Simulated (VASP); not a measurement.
Runs of VASP 6.6.1 on Te2Pd (Merenskyite). It takes space group P-3m1 (No. 164, trigonal). Conventional cell: a = 4.014 Å, b = 4.014 Å, c = 5.026 Å, α = 90.00°, β = 90.00°, γ = 120.00°. Te (site symmetry 3m) is surrounded by 3 Pd at 2.68 Å. Pd (site symmetry -3m) is surrounded by 6 Te at 2.68 Å. 

```csv
task,level,potentials or basis,cell,gap on the mesh (eV),pressure (GPa),relaxed volume (Å³/atom),largest force (eV/Å)
relaxation of shape and atoms at fixed volume,PBEsol,"VASP PAW PBE potentials, release 64 (Te, Pd)",atoms relaxed at fixed volume from: a relaxed cell with its volume scaled by 0.94,none,5.1,-,-
relaxation of cell and atoms,LDA,"VASP PAW LDA potentials, release 64 (Te, Pd)",relaxed,none,0.0,23.37,-
relaxation of cell and atoms,PBEsol,"VASP PAW PBE potentials, release 64 (Te, Pd)",relaxed,none,0.0,(a),0.01
relaxation of shape and atoms at fixed volume,PBEsol,"VASP PAW PBE potentials, release 64 (Te, Pd)",atoms relaxed at fixed volume from: a relaxed cell with its volume scaled by 1.06,none,-3.2,-,-
relaxation of shape and atoms at fixed volume,PBEsol,"VASP PAW PBE potentials, release 64 (Te, Pd)",atoms relaxed at fixed volume from: a relaxed cell with its volume scaled by 1.02,none,-1.3,-,0.01
relaxation of shape and atoms at fixed volume,PBEsol,"VASP PAW PBE potentials, release 64 (Te, Pd)",atoms relaxed at fixed volume from: a relaxed cell with its volume scaled by 1.04,none,-2.3,-,0.01
relaxation of shape and atoms at fixed volume,PBEsol,"VASP PAW PBE potentials, release 64 (Te, Pd)",atoms relaxed at fixed volume from: a relaxed cell with its volume scaled by 0.98,none,1.4,-,0.01
relaxation of shape and atoms at fixed volume,PBEsol,"VASP PAW PBE potentials, release 64 (Te, Pd)",atoms relaxed at fixed volume,none,0.0,-,-
relaxation of shape and atoms at fixed volume,PBEsol,"VASP PAW PBE potentials, release 64 (Te, Pd)",atoms relaxed at fixed volume from: a relaxed cell with its volume scaled by 0.96,none,3.1,-,-
```

Alike in all rows: no spin polarisation; k mesh 12 × 12 × 7; cutoff (eV) 600; smearing methfessel-paxton 0.1 eV.

Q: Estimate the missing entries.

A: (a) 23.87.

Caveats: the PAW data sets were made with another functional, which shifts forces and pressure a little (some runs); the relaxation stopped at its first step, so nothing moved (some runs).

A k mesh can miss the band edges, and the runs leave out spin-orbit coupling on Pd, Te.

A gap of «none» marks a metal or a gap under the smearing width.

Wall time of the runs with 3 atoms in the input: LDA cell relaxation, 3 min; PBEsol relaxation (7 runs), 1.8 to 6.1 min each; PBEsol cell relaxation, 9.8 min. They ran on one MPI rank of Intel Xeon Platinum 8488C (Sapphire Rapids). Launch command: `mpirun -np 1 vasp_std > vasp.out`. Each time covers all that its run computed. The hosts were shared with other jobs.
